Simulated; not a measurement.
The system is TiAg.

```
Ag Ti
1.0
     2.90381    0.00000    0.00000
     0.00000    2.90381    0.00000
     0.00000    0.00000    8.13270
Ag Ti
2 2
Direct
  0.50000 0.00000 0.62675
  0.00000 0.50000 0.37325
  0.50000 0.00000 0.11651
  0.00000 0.50000 0.88349
```

The cell comes from a database or a generator and needn't be the stable form of this composition.

| Item | Value |
| --- | --- |
| Program | unnamed code |
| Task | single point |
| Functional | PBEsol |
| Potentials or basis | all-electron LAPW, scalar-relativistic |
| Cutoff | 238 eV (chosen from the basis error) |
| Basis error allowed | 0.001 eV/atom |
| k mesh | 9 × 9 × 4 |
| Occupations | fermi-dirac, width 0.05 eV |
| Spin | no spin polarisation |

On this cell: pressure -3.7 GPa; largest force 0.129 eV/Å; band gap on the k mesh none (metal or under the smearing width).

The same run follows on a disturbed copy (atoms moved at random, drawn with an rms of 0.05 Å):

```
Ag Ti
1.0
     2.90381    0.00000    0.00000
     0.00000    2.90381    0.00000
     0.00000    0.00000    8.13270
Ag Ti
2 2
Direct
  0.51218 0.99715 0.62982
  0.01347 0.49569 0.36943
  0.50138 0.02125 0.11611
  0.00388 0.50828 0.88461
```

**Question.** What does the disturbed cell give?

**Answer.** The energy (extrapolated to zero smearing) moves by +2.5 meV/atom; pressure -3.5 GPa; largest force 0.286 eV/Å; band gap on the k mesh none (metal or under the smearing width).

Forces on the atoms (eV/Å):
```
Ag  -0.033  0.045 -0.124
Ag  -0.057  0.116  0.166
Ti   0.080 -0.247 -0.120
Ti   0.010  0.085  0.078
```

Stress tensor (GPa, compression positive):
```
-3.73 -0.02  0.04
-0.02 -3.75 -0.28
 0.04 -0.28 -3.08
```

Of two timed runs behind this (PBEsol single point; inputs of 4 atoms), the shorter needed 27 s of wall time and the longer 3.1 min, on 2 threads of Arm Neoverse V1. Launch command: `dft run input.yaml --threads 2 --pin off --max-ram 8192MiB --backend cpu --events-out ev --progress --plain --runs-dir out`. The hosts were shared, so the times are rough. The program was a development build.
